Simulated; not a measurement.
Here is a calculation.

input.yaml

```yaml
crystal:
  lattice:
    - [3.945957, 0.0, 0.0]
    - [0.0, 3.945957, 0.0]
    - [0.0, 0.0, 5.910882]
  atoms:
    - { symbol: Ge, position: [0.5, 0.0, 0.719053] }
    - { symbol: Ge, position: [0.0, 0.5, 0.280947] }
    - { symbol: Ga, position: [0.5, 0.0, 0.296227] }
    - { symbol: Ga, position: [0.0, 0.5, 0.703773] }
    - { symbol: Mn, position: [0.5, 0.5, 0.0], spin: -2.46 }
    - { symbol: Mn, position: [0.0, 0.0, 0.0], spin: -1.82 }
hamiltonian:
  xc: pbesol
  pseudopotentials: { kind: paw }
magnetization:
  spin_polarized: true
kpoints:
  mp_grid: { grid: [7, 7, 5] }
scf:
  occupations: { method: fermi_dirac, width: 0.05 }
output:
  forces: true
  stress: true
  eigenvalues: true
```

Potentials or basis: built-in PAW.

Command:

```sh
$ dft run input.yaml --threads 2 --pin off --max-ram 5632MiB --backend cpu --events-out ev --progress --plain --runs-dir out
```

**Question.** What does it give for the net moment?

**Answer.** -4.20 μB per cell.

**Question.** What does it give for the site moments?

**Answer.** Ge +0.06; Ga +0.03; Mn -2.16 μB.

**Question.** Predict the band gap on the k mesh.

**Answer.** None (metal or under the smearing width).

Stress tensor (GPa, compression positive):
```
-5.99  0.00  0.00
 0.00 -5.99  0.00
 0.00  0.00 -6.60
```

Caveat: the PAW data sets come from PBE, with cores solved anew for the run's functional, which leaves a small shift of forces and pressure.

Run time: the PBEsol single point behind this (6 atoms in its input) took 7.8 s of wall time on 2 threads of AMD EPYC 9R45 (Zen 5), with a peak memory of 0.54 GiB. The host was shared with other jobs. The program was a development build.
